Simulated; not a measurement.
**Random displacements in AlGaN2**

The calculation used DFT r2SCAN, scalar-relativistic, plane waves, PAW. The runs took a 500 eV cutoff, a Γ-centred 12×12×6 mesh and Gaussian smearing (0.05 eV). No spin polarisation. Energies are free energies at this smearing, counted from the undisturbed cell; pressure is positive in compression.

Reference structure (as given, not relaxed at this level, and it needn't be the usual structure):

```
Al Ga N
1.0
     3.14528    0.00000    0.00000
    -1.57264    2.72389    0.00000
     0.00000    0.00000    5.09689
Al Ga N
1 1 2
Cartesian
  3.1453 0.0000 5.0931
  1.5726 0.9080 2.5340
  1.5726 0.9080 0.5699
  3.1453 0.0000 3.2017
```

The atoms are displaced (Å, in the unstrained cell):

```csv
atom,ux,uy,uz
Al1,0.087,0.518,0.210
Ga2,-0.191,0.087,-0.052
N3,0.230,-0.454,0.223
N4,-0.126,-0.151,-0.380
```

The cell is not strained.

Problem. What are the energy change, the stress and the forces?

Solution. ΔE = 1371.3 meV/atom; stress (xx, yy, zz, yz, xz, xy; compression positive) (51.05, 40.29, 32.56, 4.77, -14.74, 2.08) GPa; gap on the mesh 1.16 eV.
```csv
atom,Fx (eV/Å),Fy,Fz
Al1,7.91,-0.45,-5.10
Ga2,0.55,-7.94,1.25
N3,-9.09,-0.29,-1.49
N4,0.63,8.69,5.34
```

Cost: 1 run of about 1.8 core-minutes, on Intel Xeon Processor @ 2.50GHz (Skylake/Cascade Lake) (shared hosts).